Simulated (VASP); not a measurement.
A run of VASP 6.6.1 is set up as follows.

Contents of POSCAR:

```
RuPbO3
1.0
    4.0001430000      0.0000000000      0.0000000000
    0.0000000000      4.0001430000      0.0000000000
    0.0000000000      0.0000000000      4.0001430000
Pb Ru O
1 1 3
Direct
    0.5000000000      0.5000000000      0.5000000000
    0.0000000000      0.0000000000      0.0000000000
    0.5000000000      0.0000000000      0.0000000000
    0.0000000000      0.5000000000      0.0000000000
    0.0000000000      0.0000000000      0.5000000000
```

INCAR.step1

```
SYSTEM = RuPbO3
AGGAC = 1.0
AGGAX = 1.0
ALDAC = 0.0
ALDAX = 1.0
ALGO = Normal
EDIFF = 1E-6
ENCUT = 520
GGA = B5
ISIF = 2
ISMEAR = -1
LASPH = .True.
LCHARG = .True.
LMAXMIX = 4
LREAL = .False.
LWAVE = .False.
NBANDS = 31
NELM = 80
PREC = Accurate
SIGMA = 0.05
```

Contents of KPOINTS.step1:

```
k-points
0
Gamma
  5 5 5
  0 0 0
```

File INCAR.step2:

```
SYSTEM = RuPbO3
AGGAC = 1.0
AGGAX = 1.0
ALDAC = 0.0
ALDAX = 1.0
ALGO = Normal
EDIFF = 1E-6
ENCUT = 520
GGA = B5
ICHARG = 11
ISIF = 2
ISMEAR = 0
LASPH = .True.
LCHARG = .False.
LMAXMIX = 4
LREAL = .False.
LWAVE = .False.
NBANDS = 31
NELM = 80
PREC = Accurate
SIGMA = 0.05
```

The input KPOINTS.step2:

```
path GXMGRX,MR
15
line-mode
reciprocal
 0.0000000000  0.0000000000  0.0000000000  G
 0.0000000000  0.5000000000  0.0000000000  X

 0.0000000000  0.5000000000  0.0000000000  X
 0.5000000000  0.5000000000  0.0000000000  M

 0.5000000000  0.5000000000  0.0000000000  M
 0.0000000000  0.0000000000  0.0000000000  G

 0.0000000000  0.0000000000  0.0000000000  G
 0.5000000000  0.5000000000  0.5000000000  R

 0.5000000000  0.5000000000  0.5000000000  R
 0.0000000000  0.5000000000  0.0000000000  X

 0.5000000000  0.5000000000  0.0000000000  M
 0.5000000000  0.5000000000  0.5000000000  R
```

Potentials or basis: VASP PAW PBE potentials, release 64 (Pb_d, Ru_pv, O).

Command:

```bash
$ cat potpaw_PBE.64/Pb_d/POTCAR potpaw_PBE.64/Ru_pv/POTCAR potpaw_PBE.64/O/POTCAR > POTCAR
$ cp INCAR.step1 INCAR
$ cp KPOINTS.step1 KPOINTS
$ mpirun -np 1 vasp_std > vasp.out
$ cp INCAR.step2 INCAR
$ cp KPOINTS.step2 KPOINTS
$ mpirun -np 1 vasp_std > vasp.out
```

**Question.** What does it give for the band gap along the path?

**Answer.** None (metal or under the smearing width).

Levels at the corners of the path, in eV from the Fermi level:
```
point  band 18  band 19  band 20  band 21  band 22  band 23  band 24  band 25  band 26  band 27
    Γ    -2.93    -2.76    -2.76    -2.76    -2.32    -2.32    -2.32     0.11     0.11     5.76
    X    -3.13    -2.63    -2.63    -2.32    -1.66     0.05     0.05     0.11     1.35     3.24
    X    -3.13    -2.63    -2.63    -2.32    -1.66     0.05     0.05     0.11     1.35     3.24
    M    -4.33    -3.95    -3.81    -1.86     0.12     0.12     0.89     1.46     3.49     3.50
    M    -4.33    -3.95    -3.81    -1.86     0.12     0.12     0.89     1.46     3.49     3.50
    Γ    -2.93    -2.76    -2.76    -2.76    -2.32    -2.32    -2.32     0.11     0.11     5.76
    Γ    -2.93    -2.76    -2.76    -2.76    -2.32    -2.32    -2.32     0.11     0.11     5.76
    R    -6.96    -1.89    -1.89    -1.89     0.26     0.26     0.26     5.02     5.02     5.02
    R    -6.96    -1.89    -1.89    -1.89     0.26     0.26     0.26     5.02     5.02     5.02
    X    -3.13    -2.63    -2.63    -2.32    -1.66     0.05     0.05     0.11     1.35     3.24
    M    -4.33    -3.95    -3.81    -1.86     0.12     0.12     0.89     1.46     3.49     3.50
    R    -6.96    -1.89    -1.89    -1.89     0.26     0.26     0.26     5.02     5.02     5.02
```

Caveat: the log is that of the step along the path at fixed density, whose energy, stress, charges and moments have no meaning; spin-orbit coupling is left out, which moves the levels of the heavy elements.

Time and hardware: the BLYP band structure behind this (5 atoms in its input) took 2.5 min of wall time on one MPI rank of Intel Xeon Platinum 8375C (Ice Lake). The host was shared with other jobs.
